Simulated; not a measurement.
FePt3 (Pm-3m), DFT, PBE, PAW with the program's default frozen-core files, scalar-relativistic.

Command: `dft run input.yaml --threads 2 --pin off --max-ram 6144MiB --backend cpu --events-out ev --progress --plain --runs-dir out`

```yaml
crystal:
  lattice:
    - [3.864, 0.0, 0.0]
    - [0.0, 3.864, 0.0]
    - [0.0, 0.0, 3.864]
  atoms:
    - { symbol: Fe, position: [0.0, 0.0, 0.0], spin: 3.2, spin_axis: [0.0, 0.0, 1.0] }
    - { symbol: Pt, position: [0.0, 0.5, 0.5], spin: 0.3, spin_axis: [0.0, 0.0, 1.0] }
    - { symbol: Pt, position: [0.5, 0.0, 0.5], spin: 0.3, spin_axis: [0.0, 0.0, 1.0] }
    - { symbol: Pt, position: [0.5, 0.5, 0.0], spin: 0.3, spin_axis: [0.0, 0.0, 1.0] }
magnetization:
  noncollinear: true
  spin_spiral: { q: [0.125, 0.125, 0.125] }
kpoints:
  mp_grid: { grid: [8, 8, 8], shift: [0.5, 0.5, 0.5] }
scf:
  occupations: { method: fermi_dirac, width: 0.05 }
  max_iter: 60
  lower_state_search: "off"
hamiltonian:
  xc: pbe
  pseudopotentials: { kind: paw }
output:
  eigenvalues: false
```

Output:

```
Error: inconsistent input (magnetization.spin_spiral, crystal.atoms[].spin_axis): no atom starts with a moment across z, which is what a spiral turns (a moment without a spin_axis starts along z); type a spin_axis across z, or at a slant to it for a cone
```

Q: What is wrong with this input?

A: Moments along the rotation axis don't turn, so there is no spiral.

The run behind this (4 atoms in its input) lasted 0.05 s of wall time on 2 threads of Arm Neoverse N1, with a peak memory of 0.053 GiB. The host was shared, and the program was a development build.
